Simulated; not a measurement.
# How MnO₂ converges under different mixers and occupations

We look at MnO₂: a measured crystal structure (space group P4_2/mnm), with 6 atoms per cell. Source: COD entry 1514232; the sample's temperature and pressure aren't taken into account, and it need not be the stable phase.

```
Mn O
1.0
     4.39500    0.00000    0.00000
     0.00000    4.39500    0.00000
     0.00000    0.00000    2.86000
Mn O
2 4
Direct
  0.00000 0.00000 0.00000
  0.50000 0.50000 0.50000
  0.30300 0.30300 0.00000
  0.19700 0.80300 0.50000
  0.69700 0.69700 0.00000
  0.80300 0.19700 0.50000
```

Atoms are numbered from 1 in the order listed.

These are results of DFT, r2SCAN, PAW, plane waves, scalar-relativistic, not measurements.

```json
{"Plane-wave cutoff": "500 eV", "k-point mesh": "5×5×8 (Γ-centred)", "Occupations": "Fermi–Dirac smearing, 0.1 eV", "Valence electrons": "54", "Spin": "collinear, starting moments Mn1 4.50, Mn2 4.50 μB"}
```

Site moments are integrals over atomic spheres and don't add up to the total.

The starting density is a sum of atomic densities. β is the mixing step of the charge; the magnetisation has a step of its own, which the program sets unless it is named.

A semilocal functional without U tends to delocalise d and f electrons, and can give a metal where the real compound is an insulator. Gaps of semilocal functionals run low against measured ones. Only one magnetic start was run, with no search, so the state need not be the lowest.

The run was started with:
```sh
dft run input.yaml --threads 2 --pin off --max-ram 5120MiB --backend cpu --events-out ev --progress --plain --runs-dir out
```

Machine: 2 threads of Arm Neoverse V1, on a shared host.

One run per row. The search for lower states is off throughout, and rows that name a mixer don't switch to direct minimisation unless they say so. “A, then B” is a new run with the settings A changed by B. Counts include iterations that the program adds to test a close or to solve more bands, and some failed runs stop two short of their limit.

| settings | iteration limit | outcome | wall time (s) | result against the default run |
| --- | --- | --- | --- | --- |
| default SCF settings | default | converged in 17 iterations | 23 | reference |
| 1 band beyond the filled ones | 70 | input refused | 0.11 | inconsistent input (scf.n_extra_bands): n_bands = 28 cannot host the net starting moment ∣Σ_I m_I∣ = 9.0000 μB: [...] |
| 1 band beyond the filled ones, then 12 bands beyond the filled ones | 70 | converged in 17 iterations | 20 | the same free energy |
| iteration limit 15 | 15 | not converged after 15 iterations | 16 | cut off early |
| iteration limit 15, then iteration limit raised to 200 | 200 | converged in 17 iterations | 19 | the same free energy |
| Broyden, β 0.1, history 16, no preconditioner | 70 | converged in 21 iterations | 24 | the same free energy |
| linear mixing, β 1.0, Kerker | 70 | not converged after 70 iterations | 270 | cycles |
| linear mixing, β 1.0, Kerker, then β lowered to 0.25 | 70 | converged in 62 iterations | 45 | the same free energy |
| linear mixing, β 1.0, Kerker, then a switch to direct minimisation allowed after 20 iterations, with a limit of 70 | 70 | converged in 47 iterations | 260 | the same free energy |
| linear mixing, β 1.0, Kerker, then preconditioner removed | 70 | not converged after 70 iterations | 500 | cycles |
| linear mixing, β 1.0, Kerker, then mixing history raised to 8 | 70 | converged in 16 iterations | 21 | the same free energy |
| cutoff 180 eV | 70 | converged in 18 iterations | 4.9 | free energy shifted by +12924 meV/atom, so these numbers say nothing of the material, forces change by up to 0.864 eV/Å, pressure 90.1 GPa against 0.1 |
| Broyden, β 0.5, history 3, no preconditioner | 70 | converged in 17 iterations | 21 | the same free energy |
| iteration limit 10 | 10 | not converged after 10 iterations | 12 | cut off early |
| k-point mesh 3x3x4 | 70 | converged in 18 iterations | 9.4 | free energy shifted by +2.0 meV/atom, forces change by up to 0.005 eV/Å, pressure 0.2 GPa against 0.1 |
| tetrahedron occupations | 70 | converged in 17 iterations | 19 | free energy shifted by +0.1 meV/atom, zero-width estimate shifted by -0.2 meV/atom, pressure 0.0 GPa against 0.1 |

With the default settings (Broyden mixing, preconditioner Kerker) the run converges, ferromagnetic, site moments Mn1 2.49, Mn2 2.49 μB, total 6.00 μB per cell, a gap of 0.26 eV on the k-mesh. At the default threshold and band count the same state takes 16 iterations at best (“linear mixing, β 1.0, Kerker, then mixing history raised to 8”) and 62 at worst (“linear mixing, β 1.0, Kerker, then β lowered to 0.25”). 5 of 16 runs gave no result.
